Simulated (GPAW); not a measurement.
# Li (Im-3m) in GPAW: a series of runs, part 2 of 2

GPAW 26.7.0. Earlier steps stand in the parts before.

## 4. Equation of state, PBE

The input, run.py:

```python
from ase.eos import EquationOfState
from ase.io import Trajectory, read
from ase.units import GPa
from gpaw import GPAW, PW, setup_paths

setup_paths.insert(0, '.')

atoms = read('Li.xyz')

traj = Trajectory('eos.traj', 'w')
volumes, energies = [], []
for x in [0.94, 0.96, 0.98, 1.0, 1.02, 1.04, 1.06]:
    a = atoms.copy()
    a.set_cell(atoms.cell * x**(1 / 3), scale_atoms=True)
    calc = GPAW(mode=PW(800),
                xc='PBE',
                kpts={'size': (11, 11, 11), 'gamma': True},
                occupations={'name': 'fermi-dirac', 'width': 0.05},
                nbands=6,
                convergence={'density': 1e-05, 'energy': 1e-05},
                maxiter=150,
                txt=f'eos-{x:.2f}.txt')
    a.calc = calc
    energies.append(a.get_potential_energy(force_consistent=True))
    volumes.append(a.get_volume())
    p = -a.get_stress()[:3].mean() / GPa
    calc.write(f'eos-{x:.2f}.gpw')
    traj.write(a)
    print(f'{x:.2f} {volumes[-1]:10.4f} A^3 {energies[-1]:14.6f} eV {p:9.3f} GPa', flush=True)

v0, e0, B = EquationOfState(volumes, energies, eos='birchmurnaghan').fit()
print(f'V0 = {v0:.4f} A^3, E0 = {e0:.6f} eV, B0 = {B / GPa:.2f} GPa')
```

The input, Li.xyz:

```xyz
1
Lattice="-1.7546500000 1.7546500000 1.7546500000 1.7546500000 -1.7546500000 1.7546500000 1.7546500000 1.7546500000 -1.7546500000" Properties=species:S:1:pos:R:3 pbc="T T T"
Li     0.0000000000      0.0000000000      0.0000000000
```

Potentials or basis: PAW data sets generated in the run's folder for this functional, pw.

Launch:

```bash
$ gpaw-setup -f PBE Li
$ OMP_NUM_THREADS=1 python run.py
```

The program printed:

```text
__  _  _
 | _ |_)|_||  |
 |__||  | ||/\| - 26.7.0

Input parameters:
  mode=PW(ecut=800.0),
  convergence={'density': 1e-05, 'energy': 1e-05},
  kpts=MonkhorstPack(size=(11, 11, 11), gamma=True),
  maxiter=150,
  nbands=6,
  occupations=Occupations(name='fermi-dirac', width=0.05),
  xc=XC(name='PBE')

Diagonalizing LCAO Hamiltonian
Converting LCAO to pw mode

       Li

Atoms  # Å, Bohr magnetons
|   | symbol |        x |        y |        z |    initial magnetic moments |
|---|--------|----------|----------|----------|-----------------------------|
| 0 |     Li | 0.000000 | 0.000000 | 0.000000 | ( 0.0000,  0.0000,  0.0000) |

Unit cell  # Å
| periodic |         x |         y |         z |  lengths |     angles |
|----------|-----------|-----------|-----------|----------|------------|
|      yes | -1.718831 |  1.718831 |  1.718831 | 2.977102 | 109.471221 |
|      yes |  1.718831 | -1.718831 |  1.718831 | 2.977102 | 109.471221 |
|      yes |  1.718831 |  1.718831 | -1.718831 | 2.977102 | 109.471221 |

Number of symmetries: 48
Symmetry operations  # r_c * U_cc + t_c -> r_c
|    | kind |            matrix            |
|----|------|------------------------------|
|  0 |  σ   |  1, 1, 1,  0, 0,-1,  0,-1, 0 |
|  1 |  C4  |  1, 1, 1,  0, 0,-1, -1, 0, 0 |
|  2 |  C2  |  1, 1, 1,  0,-1, 0,  0, 0,-1 |
|  3 |  S6  |  1, 1, 1,  0,-1, 0, -1, 0, 0 |
|  4 |  S6  |  1, 1, 1, -1, 0, 0,  0, 0,-1 |
|  5 |  C4  |  1, 1, 1, -1, 0, 0,  0,-1, 0 |
|  6 |  E   |  1, 0, 0,  0, 1, 0,  0, 0, 1 |
|  7 |  σ   |  1, 0, 0,  0, 1, 0, -1,-1,-1 |
|  8 |  σ   |  1, 0, 0,  0, 0, 1,  0, 1, 0 |
|  9 |  C3  |  1, 0, 0,  0, 0, 1, -1,-1,-1 |
| 10 |  C3  |  1, 0, 0, -1,-1,-1,  0, 1, 0 |
| 11 |  σ   |  1, 0, 0, -1,-1,-1,  0, 0, 1 |
| 12 |  σ   |  0, 1, 0,  1, 0, 0,  0, 0, 1 |
| 13 |  C2  |  0, 1, 0,  1, 0, 0, -1,-1,-1 |
[... 126 lines left out ...]
  Fermi-Dirac:
    width: 0.0500  # eV

poisson solver:
  ecut: 6400.0  # eV

xc functional:
  name: PBE with 2 nearest neighbor stencil

convergence criteria:
- Maximum integral of absolute [dens]ity change: 1e-05 electrons / valence electron
- Maximum [total energy] change in last 3 cyles: 1e-05 eV / valence electron
- Maximum integral of absolute [eigenst]ate change: 4e-08 eV^2 / valence electron
maximum number of iterations: 150

SCF iterations
|iter     | |      energy | eigst |  dens |
|---------|-|-------------|-------|-------|
|iter:   1| |   -1.922084 | -0.11 |       |
|iter:   2| |   -1.919303 | -2.84 | -1.27 |
|iter:   3| |   -1.904176 | -3.35 | -1.29 |
|iter:   4| |   -1.903763 | -3.26 | -1.75 |
|iter:   5| |   -1.903778 | -4.91 | -2.51 |
|iter:   6| |   -1.903778 | -7.42c| -3.10 |
|iter:   7| |   -1.903778c| -8.86c| -4.59 |
|iter:   8| |   -1.903778c| -9.41c| -5.52c|

Converged in 8 steps
Energy contributions relative to reference atoms: (reference = -202.787844)

Energy contributions:
  Kinetic:           1.865909
  Coulomb:          -1.611702
  Zero:              0.000588
  External:          0.000000
  Xc:               -2.156714
  Entropy:          -0.003719
  Spinorbit:         0.000000
  ----------------------------
  Free energy:      -1.905637
  Extrapolated:     -1.903778

dipole moment: (-0.989480, -0.989480, -0.989480)  # |e|*Ang

Fermi level: 0.357
Eigenvalues  # (at kpt = [0.000, 0.000, 0.000])
| band index |      eig [eV] | occ [0-2] |
|------------|---------------|-----------|
|          0 |        -3.232 |     2.000 |
|          1 |        14.933 |     0.000 |
|          2 |        14.933 |     0.000 |
|          3 |        14.933 |     0.000 |
|          4 |        19.704 |     0.000 |
|          5 |        19.707 |     0.000 |

No gap
No difference between direct/indirect transitions

Stress tensor  # eV/Ang^3
|        x |        y |        z |
|----------|----------|----------|
| 0.000084 | 0.000000 | 0.000000 |
| 0.000000 | 0.000084 | 0.000000 |
| 0.000000 | 0.000000 | 0.000084 |

# Writing to eos-0.94.gpw (mode='')
```

stdout:

```text
0.94    20.3123 A^3      -1.905637 eV    -0.013 GPa
0.96    20.7445 A^3      -1.905215 eV    -0.297 GPa
0.98    21.1767 A^3      -1.904062 eV    -0.555 GPa
1.00    21.6088 A^3      -1.902243 eV    -0.791 GPa
1.02    22.0410 A^3      -1.899815 eV    -1.007 GPa
1.04    22.4732 A^3      -1.896833 eV    -1.204 GPa
1.06    22.9054 A^3      -1.893342 eV    -1.383 GPa
<dir> UserWarning: The minimum volume of your fit is not in your volumes.  You may not have a minimum in your dataset!
  warnings.warn(
V0 = 20.2932 A^3, E0 = -1.905638 eV, B0 = 13.96 GPa
```

It took 29 s on 1 thread of Arm Neoverse V2, shared host; peak memory 0.19 GiB.

Results:

| Quantity | Value |
| --- | --- |
| Equilibrium volume | 20.29 Å³/atom (rough: see the caveat) |
| Bulk modulus | 14.0 GPa (rough) |

Energy against volume, from the lowest point:
```
volume (Å³/atom)  energy (meV/atom)
          20.312               0.00
          20.744               0.42
          21.177               1.58
          21.609               3.39
          22.041               5.82
          22.473               8.80
          22.905              12.30
```

Caveat: the minimum lies near or beyond the end of the volumes run.
